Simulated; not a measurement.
# ZrIr: a faulty run and its cure

The input below was meant for crystalline ZrIr, with PBE, plane waves and PAW.

```yaml
crystal:
  lattice:
    - [3.318, 0.0, 0.0]
    - [0.0, 3.318, 0.0]
    - [0.0, 0.0, 3.318]
  atoms:
    - { symbol: Zr, position: [0.5, 0.5, 0.5] }
    - { symbol: Ir, position: [0.0, 0.0, 0.0] }
basis:
  ecutwfc: 420
kpoints:
  mp_grid: { grid: [12, 12, 12] }
hamiltonian:
  xc: pbe
scf:
  occupations: { method: gaussian, width: 0.1 }
output:
  forces: true
  stress: true
  eigenvalues: true
  force: true
```

The program printed:

```text
Error: YAML parse error: error: line 21 column 3: unknown field `force`, expected one of write_density, write_potential, write_potential_components, volumetric_format, write_bands, fatbands, populations, hubbard, elf, band_densities, bader, dos, optics, efg, charged_corrections, wannier …
  --> <input>:21:3
   |
19 |   stress: true
20 |   eigenvalues: true
21 |   force: true
   |   ^ unknown field `force`, expected one of write_density, write_potential, write_potential_components, volumetric_format, write_bands, fatbands, populations, hubbard, elf, band_densities, bader, dos, optics, efg, charged_corrections, wannier, polarization, topological_invariants, transmission …
22 | checkpoint: { write: ck, compress: false, write_wavefunctions: fals…
   |
```

Task: What is wrong, and how is it cured?

Result: The fault is a key that the program doesn't know. The parser takes only the keys that it knows. The cure is the key removed, its setting being given under the right name.

Mended input, as a difference:

```diff
 output:
-  force: true
```

With the mended input the run converges and gives a pressure of -2.26 GPa, no gap.